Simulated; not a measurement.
Put Sr2ZrO4 in P6/mmm (No. 191): Sr on 2d; Zr on 1a; O on 4h.

Level of theory: DFT PBE, scalar-relativistic, plane waves, PAW. Cutoff 420 eV, Γ-centred mesh, Gaussian smearing, collinear spin.

Formation energies are uncorrected and refer to the elements' standard structures at the same level (O₂ as a molecule).

Q: Predict the relaxed structure.

A:

Space group P6/mmm (No. 191). a = 4.979 Å, b = 4.979 Å, c = 5.888 Å, α = 90.00°, β = 90.00°, γ = 120.00°
| atom | site | symmetry | x | y | z |
| --- | --- | --- | --- | --- | --- |
| Sr | 2d | -6m2 | 0.3333 | 0.6667 | 0.5000 |
| Zr | 1a | 6/mmm | 0.0000 | 0.0000 | 0.0000 |
| O | 4h | 3m. | 0.3333 | 0.6667 | 0.1200 |

Around Sr lie 2 O at 2.24 Å; Zr is surrounded by 12 O at 2.96 Å; O has 1 O at 1.41 Å, 1 Sr at 2.24 Å, 3 O at 2.87 Å and 3 Zr at 2.96 Å. Another local minimum with the same sites may exist.

Q: Where does its energy lie, and is it a metal?

A: The energy over the elements is −0.19 eV/atom. The gap on the 12×12×6 mesh of the 7-atom cell is 0 eV (a metal). The net moment per atom is 0.14 μB. The moment by site is Zr 0.7 μB.

The last run used collinear spin and Gaussian smearing of 0.10 eV. Another magnetic order may lie lower. Symmetry constrained the relaxation, so the result can be a saddle point. Another cell of Sr2ZrO4 relaxed alike but without spin, in I4/mmm (a Materials Project cell), lies 2.91 eV/atom lower, so this cell isn't the stable form at this level. Site moments count only spheres around the atoms; the net moment includes the space between them.

Wall times with 7 atoms in the input, where recorded: PBE single point (2 runs), 6.9 to 25 s each; PBE cell relaxation (3 runs), 34 s to 7.4 min each. They ran on one thread of Arm Neoverse V1. Launch command: `dft run input.yaml --threads 1 --pin off --max-ram 2560MiB --backend cpu --events-out ev --progress --plain --runs-dir out`. Each time covers all that its run computed. The hosts were shared, and the program was a development build.
